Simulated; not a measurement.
## ThRu2: levels along high-symmetry lines

```
CELL_PARAMETERS angstrom
0.00000 3.82600 3.82600
3.82600 0.00000 3.82600
3.82600 3.82600 0.00000
ATOMIC_POSITIONS crystal
Th 0.50000 0.50000 0.50000
Th 0.75000 0.75000 0.75000
Ru 0.12500 0.12500 0.12500
Ru 0.62500 0.12500 0.12500
Ru 0.12500 0.12500 0.62500
Ru 0.12500 0.62500 0.12500
```

Atoms are numbered in the order listed.

The cell is COD entry 1537794, as deposited and not checked against the literature; nothing was relaxed.

No spin–orbit coupling, which matters for the heavy atoms here.

The calculation used DFT, PBE, all-electron LAPW, scalar-relativistic.

Sampling and basis: a Γ-centred 6×6×6 k mesh, Fermi–Dirac smearing of 0.05 eV, basis error target 0.5 meV/atom, no spin polarisation.

Points in fractions of the reciprocal vectors of this cell: Γ (0, 0, 0), X (0.5, 0, 0.5), U (0.625, 0.25, 0.625), K (0.375, 0.375, 0.75), L (0.5, 0.5, 0.5), W (0.5, 0.25, 0.75). The path joins them by straight lines in the order Γ–X–U–K–Γ–L–W–X; legs that retrace an earlier one aren't tabulated. Energies are in eV from the Fermi level.

(1) List the levels at W between -5 and 3 eV.

(2) List the levels at L between -5 and 3 eV.

(3) List the levels at K between -5 and 3 eV.

(4) What is the band gap?

Answers

(1) -4.17 (×2), -3.78 (×2), -3.42 (×2), -3.27 (×2), -2.51 (×2), -2.44 (×2), -1.92 (×2), -1.82 (×2), -0.71 (×2), -0.67 (×2), 0.28 (×2), 1.16 (×2), 1.79 (×2), 2.07 (×2), 2.61 (×4).

(2) -4.16, -4.08 (×2), -3.67, -3.00 (×2), -2.99, -2.37 (×2), -2.32, -2.30 (×2), -1.93, -1.43 (×2), -0.77, -0.45 (×2), 0.18 (×2), 0.33 (×2), 0.74, 2.00, 2.23, 2.25, 2.31 (×2), 2.63 (×2), 2.79, 2.87 (×2).

(3) -4.51, -4.04, -3.78, -3.69, -3.36, -3.34, -3.14, -2.93 (×2), -2.66, -2.60, -2.43, -1.95, -1.81, -1.63, -1.27, -1.26, -0.81, -0.73, -0.56, 0.07, 0.49, 1.09, 1.24, 1.70, 1.90, 2.05, 2.13, 2.17, 2.38, 2.71, 2.72.

(4) None at this level of theory (metallic, semimetallic, or a small gap that the functional closes).

Timing: the run behind this (6 atoms in its input) took 3 min (wall time) on 2 threads (processor not recorded). The program was a development build.
